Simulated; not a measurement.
**ScPt: changes ranked by their effect on the pressure**

```xyz
2
Lattice="3.2700 0.0000 0.0000 0.0000 3.2700 0.0000 0.0000 0.0000 3.2700" Properties=species:S:1:pos:R:3 pbc="T T T"
Sc    1.6350    1.6350    1.6350
Pt    0.0000    0.0000    0.0000
```

Atoms are numbered in the order listed.

The conventional cell has a = 3.270 Å, b = 3.270 Å, c = 3.270 Å, α = 90.00°, β = 90.00°, γ = 90.00°. Sc (atom 1) has 8 Pt at 2.83 Å as nearest neighbours. Around Pt (atom 2) lie 8 Sc at 2.83 Å.

The cell is COD entry 1537628, as deposited and not checked against the literature; nothing was relaxed.

Spin polarisation is left out, and whether a magnetic state lies lower isn't shown here.

The calculation used DFT, PBE, all-electron LAPW, scalar-relativistic.

Sampling and basis: a Γ-centred 10×10×10 k mesh, Fermi–Dirac smearing of 0.05 eV, basis error target 0.25 meV/atom, no spin polarisation.

Spin–orbit coupling is off unless a change turns it on.

In this reference run the pressure is 4.7 GPa (positive in compression). Each change below is made alone, on the same k mesh, with fractional coordinates held unless an atom is moved; x, y and z are the Cartesian axes.

Order the changes by the shift of the pressure, most negative first.
A. no relativity
B. functional r2scan
C. spin-orbit coupling on
D. functional pbesol
E. functional lda
F. volume scaled by 1.025

E (-10.1 GPa), D (-5.9 GPa), F (-3.7 GPa), B (-2.4 GPa), C (-0.4 GPa), A (+12.8 GPa).

Time and hardware: 7 timed runs behind this (inputs of 2 atoms) took 17 s to 3.1 min of wall time each (median 25 s), on one thread (processor not recorded). Launch command of the longest: `dft run input.yaml --threads 1 --pin off --max-ram 2048MiB --backend cpu --events-out ev --progress --plain --runs-dir out`. The program was a development build.
